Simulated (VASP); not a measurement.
**Ti3GeC2 under changes of volume**

One of the cells (12.539 Å³/atom); the others are scaled copies at fixed shape and fractional positions:

```xyz
12
Lattice="3.1128 0.0000 0.0000 -1.5564 2.6958 0.0000 0.0000 0.0000 17.9316" Properties=species:S:1:pos:R:3 pbc="T T T"
Ge    0.0000    0.0000    4.4829
Ge    0.0000    0.0000   13.4487
Ti    0.0000    0.0000    8.9658
Ti    0.0000    0.0000    0.0000
Ti    1.5564    0.8986   11.3506
Ti    0.0000    1.7972    6.5810
Ti    0.0000    1.7972    2.3848
Ti    1.5564    0.8986   15.5468
C     1.5564    0.8986    1.2915
C     0.0000    1.7972   16.6401
C     0.0000    1.7972   10.2573
C     1.5564    0.8986    7.6743
```

The cell is a database's computed one.

- Program: VASP 6.6.1
- Functional: PBE
- Potentials or basis: VASP PAW PBE potentials, release 64 (Ge_d, Ti_sv, C)
- Cutoff: 520 eV
- k mesh: 10 × 10 × 2
- Occupations: fermi-dirac, width 0.05 eV
- Spin: no spin polarisation

```csv
volume (Å³/atom),energy over the lowest point (meV/atom),pressure (GPa),largest force (eV/Å)
11.556,34.54,15.0,0.356
11.802,15.47,9.9,0.173
12.047,?,?,?
12.539,0.00,-2.6,0.307
12.785,6.58,-6.0,0.447
13.031,18.11,-9.1,0.577
```

**Question.** What does the run at 12.047 Å³/atom give?

**Answer.** Energy over the lowest point 3.83 meV/atom; pressure 5.3 GPa; largest force 0.066 eV/Å.

Worked out: A Birch-Murnaghan fit of order 3 (a polynomial in V^(-2/3)) to the other rows has its minimum at 12.37 Å³/atom with B0 = V·E''(V) = 192 GPa and B' = 4.1 at fixed shape and positions, which overstates the stiffness. It gives 3.86 meV/atom at 12.047 Å³/atom, against the run's 3.83, and -dE/dV = 5.3 GPa, against 5.3.

Energies are extrapolated to zero smearing.

Run times: 6 timed runs behind this (PBE equation of state; inputs of 12 atoms) needed 5 to 5.4 min of wall time each (median 5.2 min), on one MPI rank of Intel Xeon Platinum 8488C (Sapphire Rapids). Launch command: `mpirun -np 1 vasp_std > vasp.out`. The hosts were shared, so the times are rough.
